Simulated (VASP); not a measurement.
Crystal: TiBe12.

```
Ti Be
1.0
     4.22879    0.00000    0.00000
    -2.11439    3.66224    0.00000
     0.00000    0.00000    7.32915
Ti Be
1 12
Direct
  0.00000 0.00000 0.00000
  0.66667 0.33333 0.00000
  0.33333 0.66667 0.00000
  0.66667 0.33333 0.50000
  0.33333 0.66667 0.50000
  0.00000 0.00000 0.34749
  0.00000 0.00000 0.65251
  0.00000 0.50000 0.24056
  0.50000 0.00000 0.24056
  0.50000 0.50000 0.24056
  0.00000 0.50000 0.75944
  0.50000 0.00000 0.75944
  0.50000 0.50000 0.75944
```

The cell comes from a database or a generator and needn't be the stable form of this composition.

Base run:

```yaml
Program: VASP 6.6.1
Functional: r2SCAN
Potentials_or_basis: VASP PAW PBE potentials, release 64 (Ti_sv, Be)
Cutoff: 520 eV
k_mesh: 9 × 9 × 5
Occupations: fermi-dirac, width 0.05 eV
Spin: no spin polarisation
```

Its results: band gap on the k mesh none (metal or under the smearing width); pressure 0.1 GPa; largest force 0.061 eV/Å.

Task: The run is repeated on the same cell with these changes: functional from r2SCAN to LDA; potentials or basis from VASP PAW PBE potentials, release 64 (Ti_sv, Be) to VASP PAW LDA potentials, release 64 (Ti_sv, Be). What comes out?

Result: Band gap on the k mesh none (metal or under the smearing width); pressure -5.6 GPa; largest force 0.185 eV/Å.

Caveats: the PAW data sets were made with another functional, which shifts forces and pressure a little (some runs).

Of two timed runs behind this (inputs of 13 atoms), the shorter took 74 s of wall time and the longer 4.3 min, on one MPI rank of Intel Xeon 6975P-C (Granite Rapids). Launch command: `mpirun -np 1 vasp_std > vasp.out`. The hosts were shared, so the times are rough.
